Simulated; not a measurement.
# KYS₂

```
CELL_PARAMETERS angstrom
2.02234 1.16760 7.31351
-2.02234 1.16760 7.31351
0.00000 -2.33520 7.31351
ATOMIC_POSITIONS crystal
K 0.50000 0.50000 0.50000
Y 0.00000 0.00000 0.00000
S 0.73423 0.73423 0.73423
S 0.26577 0.26577 0.26577
```

Atom numbers follow the list: K1, Y2, S3, S4.

The cell is the one relaxed in the Materials Project (mp-1006888), not relaxed further here; entries there can be hypothetical.

Levels of theory: DFT, r2SCAN, all-electron LAPW, scalar-relativistic; DFT, r2SCAN, PAW with the program's default frozen-core files, scalar-relativistic; DFT, r2SCAN, all-electron PAW with datasets made for the crystal, scalar-relativistic.

For LAPW: a Γ-centred 9×9×9 k mesh, Fermi–Dirac smearing of 0.01 eV, basis error target 1 meV/atom, no spin polarisation. PAW takes a cutoff of 500 eV at this cell (files made with PBE, cores remade for this functional). The crystal-made all-electron datasets (AE datasets) take a cutoff of 220 eV at this cell. The runs share mesh, smearing and spin set-up. Values come from LAPW unless marked.

Spin–orbit coupling is left out, which moves gradients at and beside heavy atoms by some per cent and at worst by a factor of two.

```yaml
Band_gap: 2.75 eV, indirect from Γ to F (0.5, 0, 0.5)
Stress_xx_yy_zz_compression_positive: -0.05, -0.05, 0.00 GPa
Largest_force: 0.011 eV/Å on S4
Smallest_direct_gap_on_the_path: 3.46 eV
Löwdin_charges_with_0.12_e_of_the_cell_spilling_out_of_the_atomic_basis_so_their_sizes_and_signs_hang_on_that_basis: K1 0.75, Y2 0.84, S3 -0.73 e
Bader_charges_from_the_PAW_run: K1 +0.81, Y2 +2.05, S3 -1.43 e
Field_gradients_Vzz_crystal-made_datasets: K1 -1.84 (η = 0.00), Y2 2.09 (η = 0.00), S3 -0.11 (η = 0.00) in 10²¹ V/m²
Volume_per_atom: 25.90 Å³
Pressure_at_this_cell: -0.03 GPa
```

Time and hardware: 3 timed runs behind this (inputs of 4 atoms) needed 50 to 96 s of wall time each, on one thread of Arm Neoverse V2. Launch command: `dft run input.yaml --threads 1 --pin off --max-ram 4096MiB --backend cpu --events-out ev --progress --plain --runs-dir out`. The hosts were shared with other jobs. The program was a development build.
